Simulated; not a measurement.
# What moves the field gradients of Rb₃Sb₂Br₉?

Cell of run 1: a computed structure from the Materials Project (it need not be an observed phase), atoms as given.

Space group P-3m1 (No. 164); a = 7.8529, c = 9.7046 Å, γ = 120.00°.

| site | Wyckoff | site symmetry | x | y | z |
| --- | --- | --- | --- | --- | --- |
| Rb1 | 1a | -3m. | 0.0000 | 0.0000 | 0.0000 |
| Rb2 | 2d | 3m. | 0.6667 | 0.3333 | 0.6674 |
| Sb | 2d | 3m. | 0.6667 | 0.3333 | 0.1907 |
| Br6 | 6i | .m. | 0.8313 | 0.1687 | 0.3403 |
| Br11 | 3e | .2/m. | 0.5000 | 0.5000 | 0.0000 |

One atom of each set is listed.

All runs are DFT with the program (plane waves and PAW, scalar-relativistic unless spin–orbit coupling is named, Γ-centred meshes, Fermi–Dirac smearing where given) in this cell.

Run 1: PBE, atoms as given; 420 eV, 4×4×3 k-points, smearing 0.02 eV.
Run 2: r2SCAN, atoms as given; 500 eV, 4×4×3 k-points, smearing 0.02 eV.
Run 3: PBE with spin–orbit coupling, atoms as given; 420 eV, 4×4×3 k-points, smearing 0.02 eV.

```
run   Sb V_zz (η)  Br6 V_zz (η)  Br11 V_zz (η)
  1  -3.77 (0.00)   30.8 (0.01)    27.1 (0.04)
  2  -4.20 (0.00)   30.7 (0.01)    26.5 (0.04)
  3             ?             ?              ?
```

V_zz in 10²¹ V/m²; 3 of the 5 sets of like atoms are followed.

Question: Estimate the row of run 3.

Answer: Sb: -3.81 (0.00); Br6: 30.7 (0.01); Br11: 27.1 (0.04). It lies nearest to run 1, from whose tensors on these sites it differs by 0.07 at most (largest principal value of the difference, on Br11). Taken one at a time, the functional (r2SCAN with its higher cutoff) moves the tensors on these sites by up to 0.72 (largest principal value of the change, on Br11), spin–orbit coupling by 0.07 (Br11).

With these PAW files V_zz is typically within 2 to 3 % of all-electron values, but misses above 10 % occur on Sb.

Run times: 3 timed runs behind this (inputs of 14 atoms) needed 31 s to 4.9 min of wall time each, on one thread of Arm Neoverse V2. Launch command: `dft run input.yaml --threads 1 --pin off --max-ram 2560MiB --backend cpu --events-out ev --progress --plain --runs-dir out`. The hosts were shared, so the times are rough. The program was a development build.
